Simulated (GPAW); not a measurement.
## PdPt: band structure with PBEsol

Crystal: PdPt.

```
Pt Pd
1.0
     1.38340    0.79871    4.56037
    -1.38340    0.79871    4.56037
     0.00000   -1.59741    4.56037
Pt Pd
1 1
Direct
  0.50000 0.50000 0.50000
  0.00000 0.00000 0.00000
```

The cell comes from a database or a generator and needn't be the stable form of this composition.

* Program: GPAW 26.7.0
* Task: band structure
* Functional: PBEsol
* Potentials or basis: PAW data sets generated in the run's folder for this functional
* Cutoff: 600 eV
* Basis: pw
* k mesh: 7 × 7 × 7
* Occupations: fermi-dirac, width 0.05 eV
* Spin: no spin polarisation
* Maxiter: 150
* Band path: GLB1,BZGX,QFP1Z,LP
* Band points: 80

```yaml
Pressure: -5.4 GPa
Band_gap_along_the_path: none (metal or under the smearing width)
```

Stress tensor (GPa, compression positive):
```
-5.60  0.00  0.00
 0.00 -5.60  0.00
 0.00  0.00 -5.08
```

Levels at the corners of the path, in eV from the Fermi level:
```
point  band 14  band 15  band 16  band 17  band 18  band 19
    Γ    -1.39    -1.39    -0.02    -0.02     0.15     6.43
    L    -1.76    -0.02     0.25     2.93     3.56     8.18
   B1    -1.73    -0.30    -0.17     5.31     6.00     6.36
    B    -1.73    -0.30    -0.17     5.31     6.00     6.36
    Z    -2.61    -1.23    -1.23    -1.16    -1.16    13.26
    Γ    -1.39    -1.39    -0.02    -0.02     0.15     6.43
    X    -1.50    -0.48    -0.16     5.12     5.81     6.90
    Q    -1.50    -0.48    -0.16     5.12     5.81     6.90
    F     0.03     0.20     0.38     0.39     2.53     6.23
   P1    -0.27    -0.08     0.26     1.66     2.39     6.30
    Z    -2.61    -1.23    -1.23    -1.16    -1.16    13.26
    L    -1.76    -0.02     0.25     2.93     3.56     8.18
    P    -0.27    -0.08     0.26     1.66     2.39     6.30
```

Run time: 2.4 min on 1 thread of Arm Neoverse V1, with other jobs on the host, peak memory 0.31 GiB.

Caveat: the k mesh is coarse (spacing up to 0.38 Å⁻¹), so the values aren't converged; spin-orbit coupling is left out, which moves the levels of the heavy elements; the program warned that so skewed a cell can give wrong results.
